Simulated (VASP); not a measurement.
Here is a VASP 6.6.1 calculation.

The input INCAR:

```
SYSTEM = BP
ALGO     = Normal         ! electronic algorithm
EDIFF    = 1E-6           ! SCF threshold, eV
EDIFFG   = -0.005         ! ionic threshold
ENCUT    = 600            ! plane-wave cutoff, eV
GGA      = RE             ! functional
IBRION   = 2              ! ionic algorithm
ISIF     = 3              ! what is computed and relaxed
ISMEAR   = -1             ! smearing method
IVDW     = 13             ! dispersion correction
LASPH    = .True.         ! aspherical terms in the spheres
LCHARG   = .False.        ! write CHGCAR
LREAL    = .False.        ! projectors in reciprocal space
LWAVE    = .False.        ! write WAVECAR
NELM     = 80             ! most SCF steps
NSW      = 40             ! ionic steps
PREC     = Accurate       ! precision mode
SIGMA    = 0.05           ! smearing width, eV
```

File KPOINTS:

```
k-points
0
Gamma
  7 7 4
  0 0 0
```

The input POSCAR:

```
BP
1.0
    3.1883156361      0.0000000000      0.0000000000
   -1.5941578181      2.7611623362      0.0000000000
    0.0000000000      0.0000000000      5.2900735300
P B
2 2
Direct
    0.3333333333      0.6666666667      0.3745926600
    0.6666666667      0.3333333333      0.8745926600
    0.3333333333      0.6666666667      0.0004073400
    0.6666666667      0.3333333333      0.5004073400
```

Potentials or basis: VASP PAW PBE potentials, release 64 (P, B).

Launch:

```bash
$ cat potpaw_PBE.64/P/POTCAR potpaw_PBE.64/B/POTCAR > POTCAR
$ mpirun -np 1 vasp_std > vasp.out
```

Question: Predict the relaxed volume.

Answer: 11.14 Å³/atom.

Question: Predict the band gap on the k mesh.

Answer: 1.12 eV, indirect (least direct gap 2.73 eV).

Question: Predict the dispersion energy per atom.

Answer: -0.748 eV.

Question: What does it give for the space group after relaxing (to 0.05 Å)?

Answer: P6_3mc (No. 186).

Step by step:
| step | energy change (eV) | largest force (eV/Å) | pressure (GPa) | volume (Å³) |
| --- | --- | --- | --- | --- |
| 1 | 0.0000 | 0.0141 | -7.18 | 46.57 |
| 2 | -0.0202 | 0.0202 | 6.17 | 43.14 |
| 3 | -0.0467 | 0.0192 | -0.01 | 44.57 |
| 4 | -0.0467 | 0.0193 | 0.14 | 44.53 |
| 5 | -0.0468 | 0.0096 | -0.09 | 44.59 |
| 6 | -0.0468 | 0.0028 | -0.04 | 44.57 |

Caveat: the PAW data sets were made with another functional, which shifts forces and pressure a little; an odd mesh through Γ misses points on the zone boundary, where band edges often lie.

The revPBE+D4 cell relaxation behind this (4 atoms in its input) took 33 s of wall time on one MPI rank of AMD EPYC 9R45 (Zen 5). The host was shared, so the time is rough.
